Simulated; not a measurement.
**EuSi3Rh: Rh vacancy**

Computed with a plane-wave PAW code (scalar-relativistic, PAW set soft_2): PBE, collinear spin, 420 eV cutoff, k-mesh 4×4×2 shifted by half a step.

The relaxed host crystal (no gap at this level of theory):

```
Eu Rh Si
1.0
    -2.10933    2.10933    4.94954
     2.10933   -2.10933    4.94954
     2.10933    2.10933   -4.94954
Eu Rh Si
1 1 3
Cartesian
  0.0000 0.0000 0.0152
  0.0000 0.0000 6.4791
  0.0000 0.0000 4.1040
  2.1093 0.0000 2.6102
  0.0000 2.1093 2.6102
```

Supercell of 20 atoms, rows of the matrix [[-1,1,0],[-1,-1,-2],[-1,-1,0]] times the cell vectors; Rh vacancy at (0.655, 0.655, 0.000) in fractions of the cell above. Atoms are relaxed at the host's cell, from a start shaken by 0.03 Å near the defect. The cell loses 1 of its 4 Rh, so this is a heavily defective crystal.

Q: How does the lattice relax around the defect?

A: Distances from the empty Rh site (Å), by shell of the perfect crystal:

| shell | perfect crystal | relaxed, charge 0 |
| --- | --- | --- |
| 5 Si | 2.37 | 2.31 (2.28 to 2.45) |

```csv
charge,moment of the cell (μB),gap of the cell on the mesh (eV)
0,27.04,0.00
```

At charge 0 the unpaired electrons sit on atoms with moments (μB): 4 Eu of 6.59 to 6.64.

Formation energy of the neutral defect: 3.29 eV, taking atoms from and to the elements' standard states (no corrections for gases), so it belongs to those chemical potentials alone.

Relaxed cell at charge 0:

```
EuSi3Rh V_Rh charge 0
1.0
     4.2187   -4.2187    0.0000
    -4.2187   -4.2187    0.0000
     0.0000    0.0000   -9.8991
Eu Rh Si
4 3 12
Direct
  0.9999 0.4988 0.4938
  0.4999 0.4989 0.0020
  0.4999 0.9989 0.4939
  0.0000 0.9989 0.9891
  0.4999 0.9988 0.8454
  0.4999 0.4989 0.3424
  0.0000 0.4988 0.8454
  0.9999 0.9989 0.5930
  0.5000 0.9989 0.0862
  0.4999 0.4989 0.5825
  0.9999 0.4990 0.0863
  0.2394 0.2381 0.2385
  0.7463 0.2525 0.7360
  0.7604 0.7597 0.2385
  0.2535 0.7453 0.7360
  0.7604 0.2382 0.2385
  0.2536 0.2525 0.7360
  0.2393 0.7598 0.2385
  0.7465 0.7453 0.7360
```

Caveats: 4f shell without a U, which puts 4f levels too near the Fermi level; open f or d shells may hold a state above the lowest; small supercell, so energies and levels can be off by tenths of an eV; one random start near the defect, so other minima are possible.

Wall times, where recorded: PBE single point (20 atoms), 13 s; PBE cell relaxation (5 atoms), 70 s; PBE relaxation (19 atoms), 4.9 min. They ran on 8 threads of Arm Neoverse V1. Launch command: `dft run input.yaml --threads 8 --pin off --max-ram 14336MiB --backend cpu --events-out ev --progress --plain --runs-dir out`. The times give a sense of scale, and aren't a controlled comparison. The machines were shared, so the times are rough. The program was a development build.
